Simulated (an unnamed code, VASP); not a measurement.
GaSb: VASP and the unnamed code over several settings

```
Sb Ga
1.0
     0.00000    3.09925    3.09925
     3.09925    0.00000    3.09925
     3.09925    3.09925    0.00000
Sb Ga
1 1
Direct
  0.75000 0.75000 0.75000
  0.00000 0.00000 0.00000
```

Single points on this cell with VASP 6.6.1 and the unnamed code. Each row is one pair of runs. Alike in all rows: spin: off; k mesh: 8 × 8 × 8; smearing: fermi-dirac, width 0.05 eV; VASP's potentials, cutoff: VASP PAW PBE potentials, release 64 (Sb, Ga_d), 520 eV.

```csv
level,"unnamed code's potentials, cutoff","gap on the k mesh at the Fermi level (eV), VASP","gap on the k mesh at the Fermi level (eV), the unnamed code","pressure (GPa), VASP","pressure (GPa), the unnamed code"
RPBE,"unnamed-code PAW, 420 eV",none,none,1.9,1.8
revPBE+D3(BJ),"unnamed-code PAW, 420 eV",none,none,-2.1,-2.2
BLYP+D4,"unnamed-code PAW, 420 eV",none,none,-1.3,-1.5
r2SCAN,"unnamed-code PAW, 500 eV",0.16,0.17,-1.5,-1.6
r2SCAN+rVV10,"unnamed-code PAW, 500 eV",0.15,?,-2.2,?
```

**Question.** Fill in what the unnamed code gave in row 5.

**Answer.** gap on the k mesh at the Fermi level (eV): 0.17; pressure (GPa): -2.3.

A gap of «none» marks a metal or a gap that the smearing closes.

Caveats: pairwise dispersion overbinds metals, which lowers pressure and volume (some rows); spin-orbit coupling is left out, which moves the levels of the heavy elements (some rows); the PAW data sets were made with another functional, which shifts forces and pressure a little (VASP); this crystal is a semiconductor, whose small gap the functional closes, so the metal is an error of the method (VASP); the PAW data sets come from PBE, with cores solved anew for the run's functional, which leaves a small shift of forces and pressure (unnamed code).

Wall times: revPBE+D3(BJ) single point in the unnamed code, 1.8 s on 2 threads; RPBE single point in the unnamed code, 2.4 s on 2 threads. Between them, the runs used 1 to 2 threads of various AMD EPYC and Arm Neoverse processors. The times give a sense of scale, and aren't a controlled comparison. The hosts were shared, so the times are rough. The unnamed code was a development build.
